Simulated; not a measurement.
ZnSnAs₂: the relaxed cell by functional

The starting cell is an entry of the Crystallography Open Database (1963):

```
CELL_PARAMETERS angstrom
-2.92550 2.92550 5.85100
2.92550 -2.92550 5.85100
2.92550 2.92550 -5.85100
ATOMIC_POSITIONS crystal
Zn 0.00000 0.00000 0.00000
Zn 0.75000 0.25000 0.50000
Sn 0.50000 0.50000 0.00000
Sn 0.25000 0.75000 0.50000
As 0.37500 0.36200 0.48700
As 0.63800 0.12500 0.01300
As 0.87500 0.88800 0.51300
As 0.11200 0.62500 0.98700
```

Atoms and cell were relaxed at zero pressure with plane-wave PAW DFT (one set of PAW datasets, made under PBE, for all functionals; 420 eV; 7×7×7 Γ-centred mesh, fermi-dirac occupations of width 0.100 eV; no spin polarisation, no spin-orbit coupling, no dispersion correction), keeping the symmetry (I-42d, No. 122).

Q: What cells and energies do LDA, PBEsol, PBE give?

A: The relaxed conventional cells:

| functional | a (Å) | c (Å) | volume (Å³/atom) | formation energy (eV/atom) |
| --- | --- | --- | --- | --- |
| LDA | 5.780 | 11.621 | 24.27 | -0.147 |
| PBEsol | 5.840 | 11.737 | 25.02 | -0.146 |
| PBE | 5.937 | 11.925 | 26.27 | -0.192 |
| the entry | 5.851 | 11.702 | 25.04 | – |

LDA gives the smallest volume and PBE the largest, 8.3 % more, the usual order, since LDA overbinds and PBE's gradient terms loosen the lattice. Against the entry's volume: LDA -3.1 %, PBEsol -0.1 %, PBE +4.9 %. No verdict is drawn from this: the entry is old or was flagged in a check, so the entry may be off as well as the functionals. The formation energies span 0.05 eV an atom, lowest under PBE.

Caveats: each relaxation keeps the start's symmetry, so a distorted cell may lie lower; computed cells are at 0 K with fixed nuclei, while the entry holds thermal expansion, often some tenths of a per cent in volume and more in soft crystals; formation energies are at zero smearing against the elements' usual phases under the same functional, gases as free molecules, uncorrected.

Run times: 4 timed runs behind this (inputs of 8 atoms) took 81 to 97 s of wall time each, on 2 threads of Intel Xeon 6975P-C (Granite Rapids). Launch command: `dft run input.yaml --threads 2 --pin off --max-ram 5632MiB --backend cpu --events-out ev --progress --plain --runs-dir out`. The hosts were shared with other jobs. The program was a development build.
